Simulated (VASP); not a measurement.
Crystal: PrO.

```
Pr O
1.0
     0.00000    2.53937    2.53937
     2.53937    0.00000    2.53937
     2.53937    2.53937    0.00000
Pr O
1 1
Direct
  0.00000 0.00000 0.00000
  0.50000 0.50000 0.50000
```

The cell comes from a database or a generator and needn't be the stable form of this composition.

```yaml
Program: VASP 6.6.1
Task: relaxation of cell and atoms
Functional: PBE
Potentials_or_basis: VASP PAW PBE potentials, release 64 (Pr, O)
Cutoff: 600 eV
k_mesh: 7 × 7 × 7
Occupations: fermi-dirac, width 0.05 eV
Spin: collinear spin, ferromagnetic start
Starting_moments: "[2.0, 0.0] μB"
```

At the start: pressure -4.1 GPa; volume 16.37 Å³/atom.

Task: Where does the relaxation end?

Result: Over 3 steps the energy falls by 8.9 meV/atom and the volume is 15.71 Å³/atom (-4.1 %); space group Fm-3m (No. 225, to 0.05 Å); moment 2.37 μB per cell.

Step by step:
| step | energy change (eV) | largest force (eV/Å) | pressure (GPa) | volume (Å³) |
| --- | --- | --- | --- | --- |
| 1 | 0.0000 | 0.0000 | -4.08 | 32.75 |
| 2 | -0.0136 | 0.0000 | 2.32 | 30.81 |
| 3 | -0.0178 | 0.0000 | 0.02 | 31.42 |

Final structure:
```xyz
2
Lattice="0.0000 2.5045 2.5045 2.5045 0.0000 2.5045 2.5045 2.5045 0.0000" Properties=species:S:1:pos:R:3 pbc="T T T"
Pr    0.0000    0.0000    0.0000
O     2.5045    2.5045    2.5045
```

Caveat: the magnetic or orbital state may not be the lowest; without U or exact exchange the f levels are misplaced, which can close gaps and shift moments and volumes.

The PBE cell relaxation behind this (2 atoms in its input) needed 1.7 min of wall time on one MPI rank of AMD EPYC 9R45 (Zen 5). The command was `mpirun -np 1 vasp_std > vasp.out`. The host was shared, so the time is rough.
